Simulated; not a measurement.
**Li₆MgBr₈: a ladder of calculations**

Cell of run 1: a computed structure from the Materials Project (it need not be an observed phase), atoms as given.

Space group Fm-3m (No. 225); a = 10.9184 Å.

```
site  Wyckoff  site symmetry       x       y       z
  Li      24d           m.mm  0.2500  0.0000  0.2500
  Mg       4a           m-3m  0.0000  0.0000  0.0000
 Br8       8c           -43m  0.2500  0.2500  0.2500
Br10      24e           4m.m  0.5000  0.2445  0.5000
```

One atom of each set is listed; the run and its k-mesh use a cell of 15 atoms with edges of 7.72, 7.72, 7.72 Å.

All runs are DFT with the program (plane waves and PAW, scalar-relativistic unless spin–orbit coupling is named, Γ-centred meshes, Fermi–Dirac smearing where given) in this cell.

Run 1: PBE, atoms as given; 420 eV, 5×5×5 k-points, smearing 0.02 eV.
Run 2: r2SCAN, atoms as given; 500 eV, 5×5×5 k-points, smearing 0.02 eV.
Run 3: LDA, atoms as given; 420 eV, 5×5×5 k-points, smearing 0.02 eV.

Problem. What does each run give, and what moves the gradients most?

Solution. 

```tsv
run	Br10 V_zz (η)
1	1.30 (0.00)
2	1.48 (0.00)
3	1.33 (0.00)
```

V_zz in 10²¹ V/m²; 1 of the 4 sets of like atoms are followed. Against run 1, the gradient tensors on these sites move by at most 0.18 in run 2 (Br10), 0.02 in run 3 (Br10).

Cost: 3 timed runs behind this (inputs of 15 atoms) needed 12 to 25 s of wall time each, on one thread of Intel Xeon Platinum 8488C (Sapphire Rapids). Launch command: `dft run input.yaml --threads 1 --pin off --max-ram 2560MiB --backend cpu --events-out ev --progress --plain --runs-dir out`. The hosts were shared, and the program was a development build.
